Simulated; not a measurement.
Clean, relaxed (001) surface of BN, space group P6_3/mmc (No. 194) (top face towards +c; held atoms: 1, 2, 3, 4, 5, 6, 7, 8, 9, 10, 11, 12, 13, 14, 15, 16, 17, 18):

```yaml
crystal:
  lattice:
    - [7.51931, 0.00000, 0.00000]
    - [-3.75966, 6.51192, 0.00000]
    - [0.00000, 0.00000, 19.30842]
  atoms:
    - { symbol: B, position: [0.22222, 0.11111, 0.41433] }
    - { symbol: B, position: [0.22222, 0.44444, 0.41433] }
    - { symbol: B, position: [0.22222, 0.77778, 0.41433] }
    - { symbol: B, position: [0.55556, 0.11111, 0.41433] }
    - { symbol: B, position: [0.55556, 0.44444, 0.41433] }
    - { symbol: B, position: [0.55556, 0.77778, 0.41433] }
    - { symbol: B, position: [0.88889, 0.11111, 0.41433] }
    - { symbol: B, position: [0.88889, 0.44444, 0.41433] }
    - { symbol: B, position: [0.88889, 0.77778, 0.41433] }
    - { symbol: N, position: [0.11111, 0.22222, 0.41433] }
    - { symbol: N, position: [0.11111, 0.55556, 0.41433] }
    - { symbol: N, position: [0.11111, 0.88889, 0.41433] }
    - { symbol: N, position: [0.44444, 0.22222, 0.41433] }
    - { symbol: N, position: [0.44444, 0.55556, 0.41433] }
    - { symbol: N, position: [0.44444, 0.88889, 0.41433] }
    - { symbol: N, position: [0.77778, 0.22222, 0.41433] }
    - { symbol: N, position: [0.77778, 0.55556, 0.41433] }
    - { symbol: N, position: [0.77778, 0.88889, 0.41433] }
    - { symbol: B, position: [0.11111, 0.22222, 0.58916] }
    - { symbol: B, position: [0.11111, 0.55556, 0.58916] }
    - { symbol: B, position: [0.11111, 0.88889, 0.58916] }
    - { symbol: B, position: [0.44444, 0.22222, 0.58916] }
    - { symbol: B, position: [0.44444, 0.55556, 0.58916] }
    - { symbol: B, position: [0.44444, 0.88889, 0.58916] }
    - { symbol: B, position: [0.77778, 0.22222, 0.58916] }
    - { symbol: B, position: [0.77778, 0.55556, 0.58916] }
    - { symbol: B, position: [0.77778, 0.88889, 0.58916] }
    - { symbol: N, position: [0.22222, 0.11111, 0.58928] }
    - { symbol: N, position: [0.22222, 0.44444, 0.58928] }
    - { symbol: N, position: [0.22222, 0.77778, 0.58928] }
    - { symbol: N, position: [0.55556, 0.11111, 0.58928] }
    - { symbol: N, position: [0.55556, 0.44444, 0.58928] }
    - { symbol: N, position: [0.55556, 0.77778, 0.58928] }
    - { symbol: N, position: [0.88889, 0.11111, 0.58928] }
    - { symbol: N, position: [0.88889, 0.44444, 0.58928] }
    - { symbol: N, position: [0.88889, 0.77778, 0.58928] }
```

All numbers below come from DFT PBE+D3(BJ), scalar-relativistic, plane waves, PAW. Plane waves to 420 eV, a k mesh through Γ of 3×3×1 on the computed 39-atom cell and Gaussian smearing (0.05 eV); no spin polarisation. The cell repeats along c with a dipole correction in the vacuum.

H2O is put on the top face, one molecule per 49.0 Å², and relaxed from 3 starts; the cell is lengthened along c to keep the vacuum. E_ads is per molecule, from the clean relaxed slab and the free relaxed molecule; negative means bound; no zero-point or thermal terms, forces under 0.04 eV/Å, and the free molecule is spin-polarised where open-shell. Heights count from the highest slab atom. Δp counts per cell along +c.

```csv
start,E_ads (eV),molecule,lowest atom's height (Å),shortest contact,Δp (e·Å)
"flat, lowest atom O over a hollow B-N site",-0.15,whole,2.30,H–N 2.32 Å,-0.086
"heteroatom down, lowest atom O over a hollow B-N site",-0.12,whole,2.84,H–N 2.91 Å,-0.109
"upright, lowest atom H over a hollow B-N site",-0.15,whole,2.28,H–N 2.29 Å,-0.085
```

Each end is the local minimum that its start leads to.

Wall-clock times, where recorded: PBE+D3(BJ) cell relaxation (4 atoms), 2.4 s; PBE+D3(BJ) single point (3 runs, 3 to 39 atoms), 3.8 to 24 s each; PBE+D3(BJ) relaxation (4 runs, 36 to 39 atoms), 16 s to 13 min each. They ran on 4 threads of Arm Neoverse V2 or Intel Xeon Platinum 8488C (Sapphire Rapids). Launch command of the longest: `dft run input.yaml --threads 4 --pin off --max-ram 10240MiB --backend cpu --events-out ev --progress --plain --runs-dir out`. The times give a sense of scale, and aren't a controlled comparison. The hosts were shared, so the times are rough. The program was a development build.
